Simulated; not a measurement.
One atom moved over a plane in GaP

The calculation used an electronic-structure code, DFT LDA, scalar-relativistic, plane waves, PAW. The runs took a 420 eV cutoff, a Γ-centred 12×12×4 mesh and Gaussian smearing (0.05 eV). No spin polarisation. Energies are free energies at this smearing, counted from the undisturbed cell; pressure is positive in compression.

Reference structure (as given, not relaxed at this level; it stands at -2.8 GPa; this wurtzite form isn't the usual structure):

```
Ga P
1.0
     3.84172    0.00000    0.00000
    -1.92086    3.32703    0.00000
     0.00000    0.00000    6.33293
Ga P
2 2
Direct
  0.66667 0.33333 0.50005
  0.33333 0.66667 0.00005
  0.66667 0.33333 0.87395
  0.33333 0.66667 0.37395
```

Atom 1 (Ga) is moved by p along (1.000, 0.000, 0.000) and q along (0.000, 0.000, 1.000) (Å), all else fixed. Points are written (p, q).

Energy above the undisturbed cell in eV/cell (a dash: not computed):

```csv
p \ q,-0.450,-0.225,0.000,0.225,0.450
-0.450,2.44,1.64,?,0.93,1.89
-0.225,?,0.56,?,–,1.86
0.000,0.71,0.23,0.00,0.37,1.87
0.225,?,0.56,?,–,1.86
0.450,2.44,1.64,?,0.93,1.89
```

Q: Fill in the withheld energies.

A: (-0.450, 0.000): 1.01; (-0.225, -0.450): 1.12; (-0.225, 0.000): 0.24; (0.225, -0.450): 1.12; (0.225, 0.000): 0.24; (0.450, 0.000): 1.01.

Cost: 14 runs of about 16 core-minutes in all, on Intel Xeon Processor @ 2.50GHz (Skylake/Cascade Lake) (shared hosts).